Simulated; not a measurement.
# NbRu, relaxation

The command:

```bash
dft run input.yaml --threads 2 --pin off --max-ram 3584MiB --backend cpu --events-out ev --progress --plain --runs-dir out
```

The input file (plane waves):

```yaml
crystal:
  lattice:
    - [3.034951, 0.0, 0.0]
    - [0.0, 3.034951, 0.0]
    - [0.0, 0.0, 3.419378]
  atoms:
    - { symbol: Nb, position: [0.0, 0.0, 0.0] }
    - { symbol: Ru, position: [0.5, 0.5, 0.5] }
  symmetry: { tolerance: 0.0003 }
kpoints:
  mp_grid: { grid: [6, 6, 6], shift: [0, 0, 0] }
magnetization:
  noncollinear: true
  spin_orbit: true
scf:
  occupations: { method: fermi_dirac }
  lower_state_search: "off"
hamiltonian:
  pseudopotentials: { kind: paw_fr }
  xc: pbe
basis:
  ecutwfc: 420
  fft_grid_basis: typed
relax:
  max_steps: 40
  cell: { p_target: 5.0 }
  f_tol: 0.03
output:
  forces: true
  stress: true
  eigenvalues: true
  bader: true
  populations: true
  elf: true
  write_potential: true
  volumetric_format: npy
  dos:
    e_range: [-12, 8]
    de: 0.05
    projected: { site_lists: { Nb: [Nb], Ru: [Ru] } }
    method: { smearing: { sigma: 0.1, scheme: gaussian } }
checkpoint:
  read: saved_state
```

Origin of the cell: a database entry, scaled a little.

The smearing width isn't typed, so it takes its default of 0.1 eV.

The saved state is a converged single point of the same cell.

Steps («new basis» is an SCF on plane waves selected anew at the same cell):

```json
{"step": "1", "ΔH (meV/atom)": "0.0", "max force component (eV/Å)": "0.000", "P (GPa)": "3.87", "volume (Å³)": "31.50", "SCF iterations": "6", "step was": "accepted"}
{"step": "2", "ΔH (meV/atom)": "0.8", "max force component (eV/Å)": "0.000", "P (GPa)": "7.42", "volume (Å³)": "31.06", "SCF iterations": "6", "step was": "rejected"}
{"step": "3", "ΔH (meV/atom)": "-0.3", "max force component (eV/Å)": "0.000", "P (GPa)": "4.98", "volume (Å³)": "31.36", "SCF iterations": "9", "step was": "accepted"}
{"step": "4", "ΔH (meV/atom)": "-0.3", "max force component (eV/Å)": "0.000", "P (GPa)": "4.98", "volume (Å³)": "31.36", "SCF iterations": "5", "step was": "new basis"}
```

Step 1, with forces in eV/Å:

```xyz
2
Lattice="3.035 0.000 0.000 0.000 3.035 0.000 0.000 0.000 3.419" Properties=species:S:1:pos:R:3:forces:R:3 pbc="T T T" step=1
Nb    0.000    0.000    0.000    0.000    0.000    0.000
Ru    1.517    1.517    1.710    0.000    0.000    0.000
```

Step 4, with forces in eV/Å:

```xyz
2
Lattice="3.031 0.000 0.000 0.000 3.031 0.000 0.000 0.000 3.413" Properties=species:S:1:pos:R:3:forces:R:3 pbc="T T T" step=4
Nb    0.000    0.000    0.000    0.000    0.000    0.000
Ru    1.516    1.516    1.706    0.000    0.000    0.000
```

| Property | Result |
| --- | --- |
| Enthalpy lowered by | 0.3 meV/atom |
| Volume change | -0.44 % |
| Final pressure | 4.98 GPa |
| Relaxation steps listed | 4 |
| Gap on the mesh | none (metal) |

Caveats: no moments, though an odd count or open d shells may carry them; the k mesh is coarse if the cell is a metal; the relaxation held the start's symmetry, so the end may be a saddle point.

Time: 25 s on 2 threads of Arm Neoverse V2, on a shared host, peak memory 0.48 GiB, from a saved density.
